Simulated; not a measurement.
Nb2AsC:

```
Nb As C
1.0
     3.35724    0.00000    0.00000
    -1.67862    2.90746    0.00000
     0.00000    0.00000   11.93196
Nb As C
4 2 2
Direct
  0.33333 0.66667 0.09467
  0.66667 0.33333 0.59467
  0.66667 0.33333 0.90533
  0.33333 0.66667 0.40533
  0.33333 0.66667 0.75000
  0.66667 0.33333 0.25000
  0.00000 0.00000 0.00000
  0.00000 0.00000 0.50000
```

The cell comes from a database or a generator and needn't be the stable form of this composition.

Base run:

```yaml
Program: an electronic-structure code
Functional: LDA
Potentials_or_basis: built-in PAW
Cutoff: "420 eV (not typed: the program's choice for these potentials)"
k_mesh: 9 × 9 × 3
Occupations: gaussian, width 0.05 eV
Spin: no spin polarisation
```

Its results: band gap on the k mesh none (metal or under the smearing width); pressure -11.6 GPa; largest force 0.433 eV/Å.

The run is repeated on the same cell with these changes: functional from LDA to PBE. What comes out?

Band gap on the k mesh none (metal or under the smearing width); pressure -1.8 GPa; largest force 0.296 eV/Å.

PBE binds less tightly than LDA, so the same cell stands under more pressure.

Caveats: the PAW data sets come from PBE, with cores solved anew for the run's functional, which leaves a small shift of forces and pressure (some runs).

Wall times with 8 atoms in the input: PBE single point, 1.6 s; LDA single point, 1.7 s. They ran on 4 threads of Arm Neoverse V2. Launch command: `dft run input.yaml --threads 4 --pin off --max-ram 11264MiB --backend cpu --events-out ev --progress --plain --runs-dir out`. The times give a sense of scale, and aren't a controlled comparison. The hosts were shared with other jobs. The program was a development build.
